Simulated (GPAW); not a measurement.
Crystal: Pt.

```
Pt
1.0
    -1.58217    1.58498    1.58466
     1.60292   -1.57978    1.60020
     1.56748    1.56509   -1.57945
Pt
1
Direct
  0.00000 0.00000 0.00000
```

This isn't the form of Pt at room conditions, which is fcc.

The cell isn't the ideal one: cell sheared at random, sigma 0.01, atoms nudged by 0.01 Å.

```yaml
Program: GPAW 26.7.0
Task: relaxation of cell and atoms
Functional: OLYP
Potentials_or_basis: PAW data sets generated in the run's folder for this functional
Cutoff: 600 eV
Basis: pw
k_mesh: 7 × 7 × 7
Occupations: fermi-dirac, width 0.05 eV
Spin: no spin polarisation
```

At the start: pressure -5.6 GPa; volume 15.90 Å³/atom.

**Question.** Where does the relaxation end?

**Answer.** Over 5 steps the energy falls by 9.1 meV/atom and the volume is 15.50 Å³/atom (-2.5 %); space group Im-3m (No. 229, to 0.05 Å).

The path:
```tsv
step	energy change (eV)	largest force (eV/Å)	pressure (GPa)	volume (Å³)
1	0.0000	0.0000	-5.65	15.90
2	-0.0083	0.0000	-0.35	15.52
3	-0.0088	0.0000	0.23	15.49
4	-0.0091	0.0000	0.21	15.49
5	-0.0091	0.0000	0.04	15.50
```

Final structure:
```
CELL_PARAMETERS angstrom
-1.57185 1.56129 1.57921
1.57161 -1.56132 1.57904
1.57149 1.56106 -1.57918
ATOMIC_POSITIONS crystal
Pt 0.00000 0.00000 0.00000
```

Caveat: the k mesh is coarse (spacing up to 0.40 Å⁻¹), so the values aren't converged; the real-space grid changes only in steps as the cell moves.

Cost: the OLYP cell relaxation behind this took 97 s of wall time on one thread of Arm Neoverse V1. The host was shared, so the time is rough.
